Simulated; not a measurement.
Crystal: CdSnAs2.

```
CELL_PARAMETERS angstrom
-3.07305 3.07305 6.02116
3.07305 -3.07305 6.02116
3.07305 3.07305 -6.02116
ATOMIC_POSITIONS crystal
Sn 0.50000 0.50000 0.00000
Sn 0.25000 0.75000 0.50000
Cd 0.75000 0.25000 0.50000
Cd 0.00000 0.00000 0.00000
As 0.87500 0.37964 0.00464
As 0.12964 0.12500 0.50464
As 0.37500 0.87036 0.99536
As 0.62036 0.62500 0.49536
```

The cell is a database's computed one.

- Program: an electronic-structure code
- Task: relaxation of cell and atoms
- Functional: LDA
- Potentials or basis: built-in PAW
- Cutoff: 420 eV (not typed: the program's choice for these potentials)
- k mesh: 6 × 6 × 6
- Occupations: fermi-dirac, width 0.05 eV
- Spin: no spin polarisation

At the start: volume 28.43 Å³/atom.

Task: Where does the relaxation end?

Result: It ends after 5 steps and the volume is 27.09 Å³/atom (-4.7 %); space group I-42d (No. 122, to 0.05 Å).

The path:
| step | energy change (eV) | largest force (eV/Å) | volume (Å³) |
| --- | --- | --- | --- |
| 1 | 0.0000 | 0.1865 | 227.45 |
| 2 | -0.0718 | 0.1106 | 211.17 |
| 3 | -0.1009 | 0.0166 | 217.27 |
| 4 | -0.1014 | 0.0015 | 216.75 |
| 5 | -0.0995 | 0.0018 | 216.75 |

Final structure:
```
Sn Cd As
1.0
    -3.01796    3.01796    5.94943
     3.01796   -3.01796    5.94943
     3.01796    3.01796   -5.94943
Sn Cd As
2 2 4
Cartesian
  0.0000 0.0000 5.9494
  3.0180 0.0000 2.9747
  0.0000 3.0180 2.9747
  0.0000 0.0000 0.0000
  -1.5108 1.5090 7.4368
  1.5090 1.5071 -1.4874
  4.5288 1.5090 1.4874
  1.5090 1.5108 4.4621
```

Caveat: the plane-wave basis is chosen anew once the cell has moved, so the energies of steps on either side of that aren't comparable; the PAW data sets come from PBE, with cores solved anew for the run's functional, which leaves a small shift of forces and pressure.

Timing: the LDA cell relaxation behind this (8 atoms in its input) took 45 s of wall time on 4 threads of Intel Xeon Platinum 8488C (Sapphire Rapids), with a peak memory of 0.98 GiB. Command: `dft run input.yaml --threads 4 --pin off --max-ram 11264MiB --backend cpu --events-out ev --progress --plain --runs-dir out`. The host was shared, and the program was a development build.
